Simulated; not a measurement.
Cl on a (100) slab of GaN (P6_3mc (No. 186)), 6 planes, outer planes GaN (top) and GaN (bottom), its top face closed with OH (H on the anions), its bottom face closed with H, 1 a cell of 33.3 Å², relaxed (it stands last):

```yaml
crystal:
  lattice:
    - [6.39313, 0.00000, 0.00000]
    - [0.00000, 5.20857, 0.00000]
    - [0.00000, 0.00000, 28.12615]
  atoms:
    - { symbol: Ga, position: [0.50000, 0.00081, 0.33648] }
    - { symbol: Ga, position: [0.00000, 0.00081, 0.33648] }
    - { symbol: N, position: [0.50000, 0.62419, 0.33648] }
    - { symbol: N, position: [0.00000, 0.62419, 0.33648] }
    - { symbol: Ga, position: [0.75000, 0.50081, 0.36929] }
    - { symbol: Ga, position: [0.25000, 0.50081, 0.36929] }
    - { symbol: N, position: [0.75000, 0.12419, 0.36929] }
    - { symbol: N, position: [0.25000, 0.12419, 0.36929] }
    - { symbol: Ga, position: [0.75000, 0.00081, 0.43490] }
    - { symbol: Ga, position: [0.25000, 0.00081, 0.43490] }
    - { symbol: N, position: [0.75000, 0.62419, 0.43490] }
    - { symbol: N, position: [0.25000, 0.62419, 0.43490] }
    - { symbol: Ga, position: [0.00038, 0.49987, 0.46837] }
    - { symbol: Ga, position: [0.49968, 0.49866, 0.46763] }
    - { symbol: N, position: [0.00013, 0.12315, 0.46848] }
    - { symbol: N, position: [0.49981, 0.12290, 0.46816] }
    - { symbol: Ga, position: [0.00003, 0.99846, 0.53393] }
    - { symbol: Ga, position: [0.49873, 0.99636, 0.53344] }
    - { symbol: N, position: [0.00118, 0.62388, 0.53440] }
    - { symbol: N, position: [0.49893, 0.62305, 0.53251] }
    - { symbol: Ga, position: [0.25285, 0.50429, 0.56795] }
    - { symbol: Ga, position: [0.74863, 0.50417, 0.56602] }
    - { symbol: N, position: [0.24999, 0.12835, 0.56536] }
    - { symbol: N, position: [0.74811, 0.12972, 0.56451] }
    - { symbol: H, position: [0.50002, 0.09690, 0.28321] }
    - { symbol: H, position: [0.99992, 0.09682, 0.28320] }
    - { symbol: H, position: [0.49999, 0.55704, 0.30225] }
    - { symbol: H, position: [0.99999, 0.55733, 0.30223] }
    - { symbol: O, position: [0.30353, 0.64719, 0.62681] }
    - { symbol: O, position: [0.73017, 0.65845, 0.62627] }
    - { symbol: H, position: [0.20233, 0.58285, 0.65018] }
    - { symbol: H, position: [0.58319, 0.63634, 0.63781] }
    - { symbol: H, position: [0.25024, 0.05291, 0.59930] }
    - { symbol: H, position: [0.75323, 0.06751, 0.59937] }
    - { symbol: Cl, position: [0.91684, 0.33101, 0.66833] }
```

Theory: DFT PBE+D3(BJ), scalar-relativistic, plane waves, PAW. Plane waves to 420 eV, a k mesh through Γ of 3×3×1 on the computed 35-atom cell and Gaussian smearing (0.05 eV); collinear spin. A dipole correction removes the field between periodic images along c.

It binds with 1.05 eV an atom against the clean slab and the free atom (no zero-point or thermal terms); its shortest contact is Cl–H 2.31 Å. Take first-order desorption with no barrier to adsorption, no reaction on the face and an assumed prefactor of 10^13 s⁻¹.

Question: How long does an atom stay at 473 K?

Answer: τ = ν⁻¹·exp(E/k_BT) with k_BT = 0.0408 eV: E/k_BT = 25.8, so τ ≈ 2×10^-2 s. At about one hit a site a second (10⁻⁶ mbar) the coverage is near τ × 1 s⁻¹, so a layer needs roughly 6×10^-5 mbar.

Question: Where does its peak lie in a desorption experiment heated at 1 K/s?

Answer: The peak obeys E/(k_B·T_p²) = (ν/β)·exp(−E/k_BT_p). Solving gives T_p ≈ 376 K (E/k_BT_p = 32.4). An error of 0.1 eV in E moves it by about 36 K, and larger molecules have larger prefactors, which lowers it.

Question: Is this physisorption or chemisorption?

Answer: The tightest contact, Cl–O 2.39 Å, is 1.43 times the sum of covalent radii. That is longer than a single bond, but an atom with an unpaired electron can share it over such a distance, so this is a weak bond rather than plain physisorption, and semilocal functionals tend to overbind it. Leaving as a molecule, with a second adsorbate or an atom of the face, can cost less than leaving alone, which these figures don't count.

Wall time of the runs, where recorded: PBE+D3(BJ) cell relaxation (4 atoms), 4.7 s on 8 threads; PBE+D3(BJ) single point (4 runs), 2.2 s to 4.6 min each on 1 to 8 threads; PBE+D3(BJ) relaxation (3 runs, 34 to 35 atoms), 86 s to 5.9 min each on 8 threads. They ran on Arm Neoverse V2 or Intel Xeon 6975P-C (Granite Rapids), where recorded. Launch command of the longest: `dft run input.yaml --threads 8 --pin off --max-ram 20480MiB --backend cpu --events-out ev --progress --plain --runs-dir out`. This isn't a like-for-like benchmark. Some hosts were shared, and the program was a development build.
